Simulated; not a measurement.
# Iridium, fcc under PBEsol: from relaxation to bulk modulus

The plan for iridium in the fcc structure: relax it, solve it on a dense k-mesh, switch on spin-orbit coupling, then scale the cell to 7 volumes from 88 to 112 % of the relaxed one and try a fit of the equation of state. The k-meshes are 14×14×14 for the relaxation; 23×23×23 for the dense run; 14×14×14 for spin-orbit coupling; 23×23×23 for the volumes. It starts from a deposited cell (COD).

Program: an electronic-structure code. Level of theory: DFT PBEsol, plane waves (420 eV) with PAW, scalar-relativistic; PAW files made under PBE, frozen cores solved again for the functional. These are calculated values, not measurements.

**Experimental background.**

Iridium (fcc metal, Fm-3m): electronic spectra and dielectric response

Iridium is a face-centred cubic metal held together largely by a broad, partly filled 5d band that crosses the Fermi level, so its low-energy optical response joins free-carrier and interband parts. Reflectivity of a sputtered polycrystalline film on oxidised silicon at room temperature, analysed by Kramers–Kronig transformation and Drude–Lorentz fitting, gives a bound-charge dielectric constant at zero frequency of 48 ± 10 [3]. This excludes the Drude term and corresponds to the interband part of a calculated response. Because the crystal is cubic, the film gives the same optical information as a single crystal [3]. The interband absorption peaks include those at 1.0, 1.9, 3.1 and 4.2 eV; they are assigned to transitions from occupied to empty 5d bands with the help of a calculated density of states [3].

Valence-band photoemission on iridium powder places the d-band centre at −3.99 eV relative to the Fermi level [4]. The spectrum samples occupied states only, so a centre taken over the whole d band would lie higher.

The empty 5d states appear at the L₃ edge. The fitted white-line maximum of a powder at room temperature is at 11218.1 ± 0.1 eV [1], while the first derivative for a metal foil gives a threshold of 11215.8 eV [2]. The two mark different points of the edge and need not coincide.

For the metallic component of the 4f₇/₂ and 4f₅/₂ core levels, photoemission gives about 61.0 and 64.0 eV in an anodised Ir(Ni) film on glassy carbon [5], and 60.8 and 63.8 eV in a partly oxidised film grown by atomic layer deposition on NiO/Ni/ZrO₂/n-Si [6]. The spin-orbit splitting is 3.0 eV in both.

Sources

[1] "Spin-Orbit Coupling in Iridium-Based 5d Compounds Probed by X-ray Absorption Spectroscopy" (2012, arXiv:1205.6540)
[2] "Iridium Single Atoms to Nanoparticles: Nurturing the Local Synergy with Cobalt‐Oxide Supported Palladium Nanoparticles for Oxygen Reduction Reaction" (2024, doi:10.1002/advs.202404076)
[3] "Dielectric constants of Ir, Ru, Pt, and IrO2: Contributions from bound charges" (2006, arXiv:cond-mat/0607027)
[4] "Sub-10-nm-sized Au@AuxIr1−x metal-core/alloy-shell nanoparticles as highly durable catalysts for acidic water splitting" (2024, doi:10.1093/nsr/nwae056)
[5] "Oxygen Evolution Reaction at IrO2/Ir(Ni) Film Electrodes Prepared by Galvanic Replacement and Anodization: Effect of Precursor Ni Film Thickness" (2019, doi:10.3390/molecules24112095)
[6] "Atomically dispersed iridium catalysts on silicon photoanode for efficient photoelectrochemical water splitting" (2023, doi:10.1038/s41467-023-36335-0)

This is context; the session makes no direct comparison.

## (1) Starting point

Symmetry: Fm-3m, No. 225, cubic system. Conventional cell: a = 3.839 Å, b = 3.839 Å, c = 3.839 Å, α = 90.00°, β = 90.00°, γ = 90.00°. Around Ir (site symmetry m-3m) lie 12 Ir at 2.71 Å.

Coordinates:

```cif
data_structure
_symmetry_space_group_name_H-M 'Fm-3m'
_symmetry_Int_Tables_number 225
_cell_length_a 3.8394
_cell_length_b 3.8394
_cell_length_c 3.8394
_cell_angle_alpha 90.000
_cell_angle_beta 90.000
_cell_angle_gamma 90.000
_cell_volume 56.60
loop_
_atom_site_label
_atom_site_type_symbol
_atom_site_symmetry_multiplicity
_atom_site_Wyckoff_symbol
_atom_site_fract_x
_atom_site_fract_y
_atom_site_fract_z
_atom_site_occupancy
Ir1 Ir 4 a 0.00000 0.00000 0.00000 1
```

## (2) Relaxation of the cell

Contents of input.yaml:

```yaml
crystal:
  lattice:
    - [0.0, 1.9197, 1.9197]
    - [1.9197, 0.0, 1.9197]
    - [1.9197, 1.9197, 0.0]
  atoms:
    - { symbol: Ir, position: [0.0, 0.0, 0.0] }
hamiltonian:
  xc: pbesol
  pseudopotentials:
    kind: paw
    paw:
      Ir: "pseudopotentials/Ir.paw"
basis:
  ecutwfc: 420
  fft_grid_basis: typed
kpoints:
  mp_grid: { grid: [14, 14, 14], shift: [0, 0, 0] }
magnetization:
  spin_polarized: false
scf:
  occupations: { method: fermi_dirac, width: 0.1 }
relax:
  max_steps: 60
  f_tol: 0.01
  cell: {}
```

Standard output:

```text
Warning: <dir> the record states the generating functional pbe (its physics header spells it `PBE`), which answers neither for hamiltonian.xc's functional nor for the pbesol family's — results may be inconsistent (PPs are generated against a specific XC)
Warning: RAYON_NUM_THREADS=4 ignored (pool sized by the plan → 4); use --threads N
Engine: dft, x86_64-unknown-linux-gnu
Pseudopotentials: kind: paw
Pseudopotential: Ir, paw, valence charge 17, recommended cutoff 420 eV (normal), <dir>
Functional definition: PBEsol
  exchange = pbesol_x
  correlation = pbesol_c
Crystal: 1 atoms, lattice volume = 14.149 Å³
Basis set: ecut = 420 eV, 283 PW (Γ), exchange–correlation on 40×40×40 points (8 copies of the dense FFT grid, shifted against one another)
Bands: 13, of which v1, the nominal top of the filled ones, is band 9 counted from 1 (8 counted from 0)
Symmetry: 48 space group operations
Space group: Fm-3m (ITA 225), of the structure as read, at distance tolerance 2.4e-5 Å
k-points: 104 of 2744
Non-local potential: Ir, projectors of the file, l = 0: 3, l = 1: 2, l = 2: 2, l = 3: 1
PAW form: soft (Blöchl's): semilocal exchange-correlation on the pseudo side does not see the compensation charge
PAW frozen core: Ir, regenerated for the run's functional, and the local potential with it (the file was generated under x = pbe(κ = 0.804, μ = 0.2195149727645171), c = pbe(β = 0.06672455060314922))
PAW one-centre angular grid: Ir, 590 points (default); XC on 64 Gauss nodes
Initial density: superposition of atomic densities (neutral atoms: chi_scale 0, normalization atom), corrected by the library's trained network
Initial wavefunctions: pseudopotential atomic-orbital guess
Functional: x = pbesol(κ = 0.804, μ = 0.12345679012345678), c = pbesol(β = 0.046)
SCF iter   1: F=—  HF=-11799.043618 eV  |F-HF|=—  |Δ(HF+E_count)|=         —  Δρ=5.82e-3  dr2=2.04e-3  ethr=1.77e-3  ⟨swp⟩=5.0  Hψ=6782  notcnv=0
preconditioner: auto → none  [metal: Δε(μ)=0.058 eV  Ē_g=14.281 eV  σ=0.100 eV  W_gap=0.14  n_scr=0 (ndim 8)  ℏωp=29.6 eV  f_vac=0.000  D(μ)=1.08/eV (n_scr^D=14)]
SCF iter   2: F=—  HF=-11799.043203 eV  |F-HF|=—  |Δ(HF+E_count)|=   4.14e-4  Δρ=2.41e-3  dr2=1.28e-4  ethr=1.20e-5  ⟨swp⟩=2.4  Hψ=2766  notcnv=0
SCF iter   3: F=—  HF=-11799.043321 eV  |F-HF|=—  |Δ(HF+E_count)|=   1.18e-4  Δρ=1.07e-3  dr2=2.41e-5  ethr=7.52e-7  ⟨swp⟩=1.0  Hψ=1383  notcnv=0
SCF iter   4: F=—  HF=-11799.043349 eV  |F-HF|=—  |Δ(HF+E_count)|=   2.81e-5  Δρ=4.92e-5  dr2=1.12e-7  ethr=1.42e-7  ⟨swp⟩=2.0  Hψ=1823  notcnv=0
iter 5 did not close the SCF: its close was put off for the readings that it lacked (scf_convergence_deferred on its scf_iter line)
SCF iter   5: F=-11799.043349 eV  HF=-11799.043349 eV  |F-HF|=5.41e-9  |Δ(HF+E_count)|=   3.24e-8  Δρ=7.87e-6  dr2=7.54e-9  ethr=6.60e-10  ⟨swp⟩=2.3  Hψ=1948  notcnv=0
SCF iter   6: F=-11799.043349 eV  HF=-11799.043349 eV  |F-HF|=1.40e-10  |Δ(HF+E_count)|=   2.54e-9  Δρ=1.34e-6  dr2=2.12e-10  ethr=4.43e-11  ⟨swp⟩=1.9  Hψ=4024  notcnv=0
SCF 1 converged in 6 iterations: F = -11799.043349 eV  dr2 = 2.12e-10
relax step   1: F+E_penalty+E_count = -11799.04334944 eV  Δ(F+E_penalty+E_count) = +0.000e0 eV  max|allowed force component| = 0.000e0 eV/Å  Δτ_max = 0.0000 Å  P = -2.302 GPa  Ω = 14.149 Å³  (6 SCF iters, dr2 threshold 1.00e-7 eV, accepted)
Crystal: 1 atoms, lattice volume = 13.909 Å³
Initial density: handed on by an earlier stage of this run
Initial wavefunctions: those handed on with the density
iter 1 solved again at ethr=3.17e-7 eV; its pass at ethr=3.10e-3 eV (dr2=5.39e-5 eV) is discarded
SCF iter   1: F=—  HF=-11799.041981 eV  |F-HF|=—  |Δ(HF+E_count)|=         —  Δρ=7.83e-4  dr2=4.59e-5  ethr=3.17e-7  ⟨swp⟩=1.9  Hψ=8940  notcnv=0
preconditioner: auto → none  [metal: Δε(μ)=0.061 eV  Ē_g=14.496 eV  σ=0.100 eV  W_gap=0.15  n_scr=0 (ndim 8)  ℏωp=29.9 eV  f_vac=0.000  D(μ)=1.06/eV (n_scr^D=14)]
SCF iter   2: F=—  HF=-11799.041980 eV  |F-HF|=—  |Δ(HF+E_count)|=   1.66e-6  Δρ=3.35e-4  dr2=3.99e-6  ethr=2.70e-7  ⟨swp⟩=2.1  Hψ=1784  notcnv=0
SCF iter   3: F=—  HF=-11799.041983 eV  |F-HF|=—  |Δ(HF+E_count)|=   2.86e-6  Δρ=1.22e-4  dr2=5.62e-7  ethr=2.35e-8  ⟨swp⟩=1.3  Hψ=1602  notcnv=0
SCF iter   4: F=-11799.041983 eV  HF=-11799.041983 eV  |F-HF|=3.47e-10  |Δ(HF+E_count)|=   5.85e-7  Δρ=6.75e-6  dr2=2.32e-9  ethr=5.88e-10  ⟨swp⟩=4.0  Hψ=4054  notcnv=0
SCF 2 converged in 4 iterations: F = -11799.041983 eV  dr2 = 2.32e-9
relax step   2: F+E_penalty+E_count = -11799.04198312 eV  Δ(F+E_penalty+E_count) = +1.366e-3 eV  max|allowed force component| = 0.000e0 eV/Å  Δτ_max = 0.0000 Å  P = +4.374 GPa  Ω = 13.909 Å³  energy of the carried Pulay correction = +1.030e-4 eV  (4 SCF iters, dr2 threshold 1.00e-7 eV, rejected (line search))
Crystal: 1 atoms, lattice volume = 14.065 Å³
iter 1 solved again at ethr=8.93e-8 eV; its pass at ethr=3.10e-3 eV (dr2=1.52e-5 eV) is discarded
SCF iter   1: F=—  HF=-11799.043999 eV  |F-HF|=—  |Δ(HF+E_count)|=         —  Δρ=5.08e-4  dr2=1.97e-5  ethr=8.93e-8  ⟨swp⟩=2.7  Hψ=9385  notcnv=0
preconditioner: auto → none  [metal: Δε(μ)=0.059 eV  Ē_g=14.360 eV  σ=0.100 eV  W_gap=0.15  n_scr=0 (ndim 8)  ℏωp=29.7 eV  f_vac=0.000  D(μ)=1.08/eV (n_scr^D=14)]
SCF iter   2: F=—  HF=-11799.043999 eV  |F-HF|=—  |Δ(HF+E_count)|=   3.85e-7  Δρ=2.20e-4  dr2=1.78e-6  ethr=8.93e-8  ⟨swp⟩=2.0  Hψ=1843  notcnv=0
SCF iter   3: F=—  HF=-11799.044005 eV  |F-HF|=—  |Δ(HF+E_count)|=   5.77e-6  Δρ=8.02e-5  dr2=2.51e-7  ethr=1.04e-8  ⟨swp⟩=1.7  Hψ=1812  notcnv=0
SCF iter   4: F=—  HF=-11799.044005 eV  |F-HF|=—  |Δ(HF+E_count)|=   2.48e-7  Δρ=4.31e-6  dr2=9.41e-10  ethr=1.48e-9  ⟨swp⟩=1.7  Hψ=1641  notcnv=0
SCF iter   5: F=-11799.044005 eV  HF=-11799.044005 eV  |F-HF|=3.64e-12  |Δ(HF+E_count)|=  5.77e-10  Δρ=2.74e-7  dr2=4.47e-12  ethr=1.00e-12  ⟨swp⟩=4.1  Hψ=6369  notcnv=0
SCF 3 converged in 5 iterations: F = -11799.044005 eV  dr2 = 4.47e-12
relax step   3: F+E_penalty+E_count = -11799.04400508 eV  Δ(F+E_penalty+E_count) = -6.556e-4 eV  max|allowed force component| = 0.000e0 eV/Å  Δτ_max = 0.0000 Å  P = -0.052 GPa  Ω = 14.065 Å³  energy of the carried Pulay correction = +3.572e-5 eV  (5 SCF iters, accepted)
Crystal: 1 atoms, lattice volume = 14.063 Å³
iter 1 solved again at ethr=1.52e-11 eV; its pass at ethr=3.10e-3 eV (dr2=2.58e-9 eV) is discarded
SCF iter   1: F=—  HF=-11799.044006 eV  |F-HF|=—  |Δ(HF+E_count)|=         —  Δρ=6.32e-6  dr2=3.01e-9  ethr=1.52e-11  ⟨swp⟩=2.3  Hψ=8784  notcnv=0
preconditioner: auto → none  [metal: Δε(μ)=0.059 eV  Ē_g=14.361 eV  σ=0.100 eV  W_gap=0.15  n_scr=0 (ndim 8)  ℏωp=29.7 eV  f_vac=0.000  D(μ)=1.08/eV (n_scr^D=14)]
SCF iter   2: F=-11799.044006 eV  HF=-11799.044006 eV  |F-HF|=1.96e-10  |Δ(HF+E_count)|=   1.32e-7  Δρ=2.73e-6  dr2=2.75e-10  ethr=1.52e-11  ⟨swp⟩=3.2  Hψ=3593  notcnv=0
SCF 4 converged in 2 iterations: F = -11799.044006 eV  dr2 = 2.75e-10
relax step   4: F+E_penalty+E_count = -11799.04400622 eV  Δ(F+E_penalty+E_count) = -1.137e-6 eV  max|allowed force component| = 0.000e0 eV/Å  Δτ_max = 0.0000 Å  P = +0.001 GPa  Ω = 14.063 Å³  energy of the carried Pulay correction = +3.655e-5 eV  (2 SCF iters, dr2 threshold 6.81e-9 eV, accepted)
Initial wavefunctions: pseudopotential atomic-orbital guess (no wavefunctions were taken with the density)
iter 1 solved again at ethr=5.24e-8 eV; its pass at ethr=3.10e-3 eV (dr2=8.91e-6 eV) is discarded
SCF iter   1: F=—  HF=-11799.043975 eV  |F-HF|=—  |Δ(HF+E_count)|=         —  Δρ=1.71e-5  dr2=7.52e-9  ethr=5.24e-8  ⟨swp⟩=3.0  Hψ=10249  notcnv=0
SCF iter   2: F=—  HF=-11799.043972 eV  |F-HF|=—  |Δ(HF+E_count)|=   2.32e-6  Δρ=7.79e-6  dr2=1.40e-9  ethr=4.42e-11  ⟨swp⟩=2.2  Hψ=2185  notcnv=0
SCF iter   3: F=—  HF=-11799.043972 eV  |F-HF|=—  |Δ(HF+E_count)|=  2.55e-10  Δρ=7.09e-7  dr2=3.07e-11  ethr=8.22e-12  ⟨swp⟩=3.0  Hψ=2159  notcnv=0
SCF iter   4: F=-11799.043972 eV  HF=-11799.043972 eV  |F-HF|=9.09e-12  |Δ(HF+E_count)|=  1.09e-11  Δρ=2.52e-7  dr2=2.08e-12  ethr=1.00e-12  ⟨swp⟩=5.0  Hψ=4980  notcnv=0
SCF 5 converged in 4 iterations: F = -11799.043972 eV  dr2 = 2.08e-12
relax step   5: F+E_penalty+E_count = -11799.04397223 eV  Δ(F+E_penalty+E_count) = +3.399e-5 eV  max|allowed force component| = 0.000e0 eV/Å  Δτ_max = 0.0000 Å  P = +0.005 GPa  Ω = 14.063 Å³  stress off target by 5.09e-3 GPa  SCF on the basis re-selected at this cell (its energy is not comparable with the rows above)  (4 SCF iters)
basis re-selected at this cell: Δ(F+E_penalty+E_count) = +3.399e-5 eV, ΔP = +0.004 GPa vs the last step (what re-selecting the basis moved, of the pressure what is left beyond the Pulay correction that the steps carried, after the strain that the cell walked since its last selection, with what the two solves' SCF thresholds leave and, on support functions, any second-order correction that the steps lacked; it is no measure of the basis error at this ecutwfc). This SCF's stress stands 5.09e-3 GPa from its target on what of the cell is left free (relax.cell.stress_tol is 5.00e-2 GPa) and its largest allowed force component is 0.00e0 eV/Å (relax.f_tol is 1.00e-2 eV/Å): within both
SCF converged after 4 iterations
Free energy (F): -11799.043972 eV
Harris-Foulkes:  -11799.043972 eV  (|F-HF|=9.09e-12)
Internal energy: -11799.009735 eV  (E = F + TS)
E sigma→0 (E₀):  -11799.026853 eV
Entropy (-TS):   -0.034238 eV (-34.238 meV/atom)
Fermi energy:    25.767618 eV
--- Per-component energies (eV) ---
  E_band       = -82.641639
  E_kinetic    = 623.456328
  E_local      = -1059.231576  (includes V_loc(G=0)·N_el)
  E_nonlocal   = 75.810574
  E_hartree    = 405.865489
  E_xc         = -266.660792
  E_vxc        = -299.909746  (∫ρ·V_xc dr)
  E_paw        = -9088.721429  (= ΣΔE_a)
  E_vpaw       = -234.498274  (= ΣTr[D̂ρ^β])
  E_aug_tail   = 0.000051  (compensation charges beyond the density's cutoff)
  E_ewald      = -2489.793663
  E_core_change = 0.265285  (= ΣΔE_core)
  E_smearing   = -0.034238  (= −TS)
  E_closure    = 0.000000  (closes the sum)
  Σ components = -11799.043972   (vs F -11799.043972, Δ=0.00e0)
--- Forces (eV/Å), atoms counted from 1 ---
  atom   1  Ir    -0.00000000     0.00000000     0.00000000
  max |Σ_I F_I| component: 1.81e-31 eV/Å
--- Stress (GPa, compression-positive) ---
        0.005087      -0.000000      -0.000000
       -0.000000       0.005087      -0.000000
       -0.000000      -0.000000       0.005087
  P = ⅓ Tr σ = 0.0051 GPa (0.051 kbar)
--- Relaxed structure (4 steps of the walk, 3 accepted, 1 SCFs on fresh bases) ---
  F+E_penalty+E_count = -11799.04397223 eV   max|allowed force component| = 0.000e0 eV/Å   (the final SCF, on the basis selected at the relaxed cell)
  cell:  # Å, volume = 14.0633 Å³
    - [5.09537203289559e-34, 1.915810589425806, 1.915810589425806]
    - [1.915810589425806, 3.439376122204524e-34, 1.915810589425806]
    - [1.915810589425806, 1.915810589425806, -1.1337202773192687e-33]
  atoms:
    - { symbol: Ir, position: [0.0, 0.0, 0.0] }
```

Wall time 1.5 s (4 threads of an x86-64 CPU, shared host); peak memory 0.35 GiB.

Step by step:

| step | energy change (meV/atom) | largest force (eV/Å) | pressure (GPa) | volume (Å³/atom) | accepted |
| --- | --- | --- | --- | --- | --- |
| 1 | 0.00 | 0.0000 | -2.30 | 14.149 | yes |
| 2 | 1.37 | 0.0000 | 4.37 | 13.909 | no |
| 3 | -0.66 | 0.0000 | -0.05 | 14.065 | yes |
| 4 | -0.66 | 0.0000 | 0.00 | 14.063 | yes |
| 5 | -0.62 | 0.0000 | 0.01 | 14.063 | yes |

Steps that repeat a cell are solved on a basis chosen anew, so their changes of energy are no gain of the relaxation.

The cell of the run, before and after:

|  | before | after | change |
| --- | --- | --- | --- |
| a (Å) | 2.715 | 2.709 | -0.2 % |
| b (Å) | 2.715 | 2.709 | -0.2 % |
| c (Å) | 2.715 | 2.709 | -0.2 % |
| volume (Å³/atom) | 14.149 | 14.063 | -0.6 % |
| shortest distance (Å) | 2.715 | 2.709 | -0.2 % |
| space group (spins left aside) | Fm-3m | Fm-3m | same |

## (3) Single point on a dense mesh

Contents of input.yaml:

```yaml
crystal:
  lattice:
    - [0.0, 1.9158105894, 1.9158105894]
    - [1.9158105894, 0.0, 1.9158105894]
    - [1.9158105894, 1.9158105894, 0.0]
  atoms:
    - { symbol: Ir, position: [0.0, 0.0, 0.0] }
hamiltonian:
  xc: pbesol
  pseudopotentials:
    kind: paw
    paw:
      Ir: "pseudopotentials/Ir.paw"
basis:
  ecutwfc: 420
  fft_grid_basis: typed
kpoints:
  mp_grid: { grid: [23, 23, 23], shift: [0, 0, 0] }
magnetization:
  spin_polarized: false
scf:
  occupations: { method: fermi_dirac, width: 0.1 }
```

Standard output, cut to the lines that bear on the results:

```text
Warning: <dir> the record states the generating functional pbe (its physics header spells it `PBE`), which answers neither for hamiltonian.xc's functional nor for the pbesol family's — results may be inconsistent (PPs are generated against a specific XC)
Warning: RAYON_NUM_THREADS=4 ignored (pool sized by the plan → 4); use --threads N
[...]
[... 3 set-up lines as earlier in the session ...]
[...]
Crystal: 1 atoms, lattice volume = 14.063 Å³
Basis set: ecut = 420 eV, 283 PW (Γ)
Bands: 13, of which v1, the nominal top of the filled ones, is band 9 counted from 1 (8 counted from 0)
[... 2 set-up lines as earlier in the session ...]
k-points: 364 of 12167
[...]
SCF iter   1: F=—  HF=-11799.051084 eV  |F-HF|=—  |Δ(HF+E_count)|=         —  Δρ=5.67e-3  dr2=1.92e-3  ethr=1.77e-3  ⟨swp⟩=5.0  Hψ=23858  notcnv=0
[...]
SCF iter   6: F=-11799.050829 eV  HF=-11799.050829 eV  |F-HF|=7.64e-11  |Δ(HF+E_count)|=   1.83e-9  Δρ=1.03e-6  dr2=1.18e-10  ethr=3.15e-11  ⟨swp⟩=1.0  Hψ=12511  notcnv=0
[...]
SCF converged after 6 iterations
Free energy (F): -11799.050829 eV
[...]
E sigma→0 (E₀):  -11799.036980 eV
Entropy (-TS):   -0.027698 eV (-27.698 meV/atom)
Fermi energy:    25.823087 eV
[...]
```

It took 0.79 s on 4 threads of an x86-64 CPU, shared host; peak memory 0.39 GiB.

## (4) A two-component run at the same geometry

input.yaml: that of step 3 with these lines changed.

```diff
@@ -10,3 +10,3 @@
   pseudopotentials:
-    kind: paw
+    kind: paw_fr
     paw:
@@ -17,5 +17,6 @@
 kpoints:
-  mp_grid: { grid: [23, 23, 23], shift: [0, 0, 0] }
+  mp_grid: { grid: [14, 14, 14], shift: [0, 0, 0] }
 magnetization:
-  spin_polarized: false
+  noncollinear: true
+  spin_orbit: true
 scf:
```

Standard output, cut to the lines that bear on the results:

```text
Warning: <dir> the record states the generating functional pbe (its physics header spells it `PBE`), which answers neither for hamiltonian.xc's functional nor for the pbesol family's — results may be inconsistent (PPs are generated against a specific XC)
Warning: RAYON_NUM_THREADS=4 ignored (pool sized by the plan → 4); use --threads N
[...]
Pseudopotentials: kind: paw_fr
Pseudopotential: Ir, paw_fr, valence charge 17, recommended cutoff 420 eV (normal), <dir>
[... 1 set-up line as earlier in the session ...]
[...]
non-collinear run that drives no moment, with spin-orbit: no starting moment large enough to seed its density (crystal.atoms[].spin), no starting occupations that ask for one, no magnetisation constraint and no magnetic field, so the semilocal B_xc is pinned to zero
Crystal: 1 atoms, lattice volume = 14.063 Å³
Basis set: ecut = 420 eV, 283 PW (Γ)
Bands: 26, of which v1, the nominal top of the filled ones, is band 17 counted from 1 (16 counted from 0)
Symmetry: 48 space group operations + 48 with time reversal
Magnetic group: BNS 225.117 (UNI 1619), of the structure as read, at distance tolerance 2.4e-5 Å
k-points: 104 of 2744
Projection manifold: j_resolved (fully-relativistic pseudo-atomic orbitals)
[...]
SCF iter   1: F=—  HF=-11830.399208 eV  |F-HF|=—  |Δ(HF+E_count)|=         —  Δρ=5.21e-2  dr2=2.82e-1  dr2_m=0.00e0 (ungated)  ethr=3.10e-3  |M|=0.00e0 ∫|m|=0.00e0 μB  |m|>n=0.0e0 m-floor=0.0e0 τ_xc=0.0e0  β_m=0.30  ⟨swp⟩=5.9  Hψ=6446  notcnv=0  defer=62
[...]
SCF iter   6: F=-11830.293876 eV  HF=-11830.293876 eV  |F-HF|=2.80e-10  |Δ(HF+E_count)|=   4.93e-8  Δρ=4.96e-6  dr2=1.08e-9  dr2_m=0.00e0 (ungated)  ethr=5.88e-10  |M|=0.00e0 ∫|m|=0.00e0 μB  |m|>n=0.0e0 m-floor=0.0e0 τ_xc=0.0e0  ⟨swp⟩=2.0  Hψ=2664  notcnv=0
[...]
SCF converged after 6 iterations
Magnetization: |M| = 0.0000 μB,  M = (+0.0000, +0.0000, +0.0000) μB
Absolute magnetization: 0.0000 μB (∫|m|)
  site 0: m = (+0.0000, +0.0000, +0.0000) μB, |m| = 0.0000 μB  (R = 1.12 Å)
Free energy (F): -11830.293876 eV
[...]
E sigma→0 (E₀):  -11830.277408 eV
Entropy (-TS):   -0.032936 eV (-32.936 meV/atom)
Fermi energy:    25.833637 eV
[...]
```

Run time: 1 s. Hardware: 4 threads of an x86-64 CPU, shared host; peak memory 0.41 GiB.

Side by side:

|  | scalar-relativistic | with spin-orbit coupling |
| --- | --- | --- |
| k-mesh | 23×23×23 | 14×14×14 |
| gap on the mesh | none (levels filled in part) | none (levels filled in part) |

The meshes differ, so small differences between the columns need not come from spin-orbit coupling.

[end of part 1 of 2]
